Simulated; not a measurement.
## How the vibrations of Sn change with volume

Method: DFT PBE, scalar-relativistic, plane waves, PAW. Cutoff 420 eV, 12×12×12 k-points (Γ-centred), Fermi-Dirac smearing of 0.15 eV. No spin polarisation. Phonons by linear response, acoustic sum rule imposed.

The cell, relaxed at this level:
```cif
data_structure
_symmetry_space_group_name_H-M 'Fd-3m:1'
_symmetry_Int_Tables_number 227
_cell_length_a 6.6589
_cell_length_b 6.6589
_cell_length_c 6.6589
_cell_angle_alpha 90.000
_cell_angle_beta 90.000
_cell_angle_gamma 90.000
_cell_volume 295.27
loop_
_atom_site_label
_atom_site_type_symbol
_atom_site_symmetry_multiplicity
_atom_site_Wyckoff_symbol
_atom_site_fract_x
_atom_site_fract_y
_atom_site_fract_z
_atom_site_occupancy
Sn1 Sn 8 a 0.50000 0.00000 0.50000 1
```

In a metal, frequencies depend on the k mesh and the smearing, soft modes most.

Cells at 0.98 and 1.02 times the equilibrium volume were relaxed in shape and atoms as far as symmetry leaves them free; γ = −d ln ν / d ln V, modes matched by rank.

(1) Give the optical frequencies at Γ (cm⁻¹) at the three volumes and the mode Grüneisen parameters.

(2) What pressures hold the two strained cells, and what bulk modulus follows?

Results:

(1)
```tsv
0.98 V	V	1.02 V	γ	degeneracy
178	173	168	1.37	3
```

(2) 0.75 GPa at 0.98 V and -0.67 GPa at 1.02 V, so B = −dP/d ln V ≈ 35 GPa.

Cost: 6 runs of about 1.9 core-minutes in all, on Intel Xeon Platinum 8488C (Sapphire Rapids) (shared hosts).